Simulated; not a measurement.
CaCl2 (P4_2/mnm) from a database structure, relaxed with r2SCAN, was run under altered settings. All numbers are computed, without spin polarisation but where a row says otherwise.

```
Ca Cl
1.0
     6.40524    0.00000    0.00000
     0.00000    6.40524    0.00000
     0.00000    0.00000    4.16439
Ca Cl
2 4
Direct
  0.50000 0.50000 0.50000
  0.00000 0.00000 0.00000
  0.69708 0.69708 0.00000
  0.80292 0.19708 0.50000
  0.30292 0.30292 0.00000
  0.19708 0.80292 0.50000
```

The base run's other keys:
```yaml
kpoints:
  mp_grid: { grid: [2, 2, 4] }
hamiltonian:
  xc: hse06
scf:
  occupations: { method: fixed }
  n_extra_bands: 5
```

It takes 12 iterations with 3337 plane waves at 420 eV and 9 k points, and leaves a mean stress of +0.45 GPa. The gap over this mesh is 6.900 eV. It ran on 4 threads of Intel(R) Xeon(R) Processor @ 2.50GHz (Skylake/Cascade Lake), on a shared host.

Outcomes, with energy and stress as changes against the base:
```
                                              setting    outcome  ΔF (meV/atom)  Δ mean stress (GPa)  gap on the mesh (eV)  iterations  wall time
          PBE hybrid, exx coeff 0.3, omega 0.2078 1/Å  converged              –                 -0.1                 7.173          13       71 s
hamiltonian.pseudopotentials: nc (cutoff then 925 eV)    cut off              –                    –                     –          15    2.7 min
```
A dash marks a value that wasn't obtained or can't be compared. «Cut off» means the job's short time limit, which needn't be the setting's fault. Stress is positive in compression. The base took 72 s. The base's mesh is coarse for a hybrid, so its own values aren't converged.

- PBE hybrid, exx coeff 0.3, omega 0.2078 1/Å. That is 30 % exact exchange, screened with ω = 0.2078 1/Å, against HSE06's 25 % screened at 0.208 1/Å. The mean stress moves by -0.1 GPa and the gap on the mesh by +0.273 eV (to 7.173). Totals of different functionals aren't comparable.
- hamiltonian.pseudopotentials: nc. It was cut off at its time limit, after 15 iterations (the base needs 12).

The stress of a hybrid is loosely converged in these runs.

The meshes of the hybrids are coarse, so their gaps aren't converged to the digits shown.
